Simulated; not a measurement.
Structures of ScAl3: which is lowest?

Plane-wave DFT with scalar-relativistic PAW potentials, cutoff 420 eV, Γ-centred meshes chosen by cell and gap, Gaussian smearing with energies taken to zero width. Every cell was relaxed (cell and atoms) in a run of its own, within the symmetry of its start. Functional: PBE.

Relaxed structures (starts from databases or built by putting these elements on another compound's sites):
A. R-3c, 8 atoms in the computed cell, a = 7.494 Å, c = 9.213 Å; sites (symmetry × multiplicity) Sc -3. × 6, Al .2 × 18; start: built
B. I4/mmm, 4 atoms in the computed cell, a = 4.023 Å, c = 8.818 Å; sites (symmetry × multiplicity) Sc 4/mmm × 2, Al -4m2 × 4 + 4/mmm × 2; start: database
C. Pm-3m, 4 atoms in the computed cell, a = 4.105 Å; sites (symmetry × multiplicity) Sc m-3m × 1, Al 4/mm.m × 3; start: database

**Question.** Rank them by energy. Could pressure change the order?

**Answer.**
```tsv
structure	group	E − E(lowest) (meV/atom)	V (Å³/atom)	gap on mesh (eV)
C	Pm-3m	0.0	17.30	0.00
B	I4/mmm	90	17.84	0.00
A	R-3c	301	18.67	0.00
```

C is lowest, 90 meV/atom under B. The lowest is also the densest of these, so pressure wouldn't bring one of the others in at first order. Other structures may lie lower than all of these, and vibrations aren't counted.

Time and hardware: 3 timed runs behind this (PBE cell relaxation; inputs of 4 to 8 atoms) needed 10 to 61 s of wall time each, on 1 to 4 threads of various AMD EPYC, Arm Neoverse and Intel Xeon processors. The hosts were shared with other jobs. The program was a development build.
